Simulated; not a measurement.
# CdS with Na replacing Cd — gradients around a point defect

Defect: Na replacing Cd, cell charge -1, 54 atoms; a supercell of CdS (zinc blende type, F-43m) built from a COD entry, with the ions relaxed around the defect (PBE).

Space group F-43m (No. 216); a = 17.4990 Å.

| site | Wyckoff | site symmetry | x | y | z |
| --- | --- | --- | --- | --- | --- |
| Na | 4a | -43m | 0.0000 | 0.0000 | 0.0000 |
| Cd2 | 48h | ..m | 0.1660 | 0.9986 | 0.1660 |
| Cd5 | 16e | .3m | 0.3330 | 0.8330 | 0.1670 |
| Cd9 | 16e | .3m | 0.6666 | 0.6666 | 0.3334 |
| Cd15 | 24f | 2.mm | 0.5000 | 0.6674 | 0.5000 |
| S28 | 16e | .3m | 0.0854 | 0.9146 | 0.0854 |
| S29 | 24g | 2.mm | 0.2500 | 0.9169 | 0.2500 |
| S33 | 48h | ..m | 0.5836 | 0.7502 | 0.4164 |
| S41 | 16e | .3m | 0.4167 | 0.5833 | 0.4167 |
| S54 | 4c | -43m | 0.7500 | 0.2500 | 0.7500 |

One atom of each set is listed; the run and its k-mesh use a cell of 54 atoms with edges of 12.37, 12.37, 12.37 Å.

Level of theory: DFT, PBE, plane waves and PAW, scalar-relativistic, 420 eV cutoff, Γ-centred 2×2×2 k-points, Fermi–Dirac smearing 0.01 eV, cell charge -1.

V_zz is the principal component of the electric field gradient with the largest magnitude, η = (V_xx − V_yy)/V_zz and C_Q = eQV_zz/h.

Moments used: Q(23Na) = 104.0 mb; Q(33S) = -69.40 mb. A dash for C_Q marks nuclei without such a moment.

(1) List the sites by distance from the defect with their parameters.

Answers

(1) The run is not spin-polarised.

| site | atoms alike | distance (Å) | to the next image (Å) | V_zz (10²¹ V/m²) | η | C_Q (MHz) |
| --- | --- | --- | --- | --- | --- | --- |
| Na | 1 | 0.00 | 12.37 | 0.00 | – | 0 |
| S28 | 4 | 2.59 | 10.37 | -8.49 | 0.00 | 14.2 |
| Cd2 | 12 | 4.11 | 8.27 | -3.19 | 0.49 | – |
| S33 | 12 | 4.84 | 8.63 | 0.41 | 0.74 | -0.681 |
| Cd15 | 6 | 5.82 | 9.23 | -0.58 | 0.82 | – |
| S29 | 6 | 6.36 | 6.36 | -0.94 | 0.31 | 1.57 |
| Cd9 | 4 | 7.14 | 7.14 | 0.47 | 0.00 | – |
| Cd5 | 4 | 7.14 | 7.14 | 0.74 | 0.00 | – |
| S41 | 4 | 7.58 | 7.58 | -0.13 | 0.00 | 0.221 |
| S54 | 1 | 7.58 | 7.58 | 0.00 | – | 0 |

In the pure host every site is cubic and has no gradient, so all of these come from the defect and its images.

The impurity has 4 S at 2.59 Å.

The defect repeats with the cell of 54 atoms, so it feels its images. S29, Cd9, Cd5, S41 and S54 lie about as near to a second image as to the first, so V_zz and η there (zeros too) aren't those beside a lone defect. The relaxation keeps the site symmetry -43m of the start, so the impurity can't leave its site; a start off the site could end lower. A uniform background compensates the cell's charge. Without spin–orbit coupling (the program notes it for Cd) the gradients can shift by some per cent, and by up to a factor of two as the program warns.

Time and hardware: a run of the calculation behind this (54 atoms in its input) took 1.8 min of wall time on 4 threads of Arm Neoverse V2, with a peak memory of 6.4 GiB. The command was `dft run input.yaml --threads 4 --pin off --max-ram 8192MiB --backend cpu --events-out ev --progress --plain --runs-dir out`. The machine was shared, and the program was a development build.
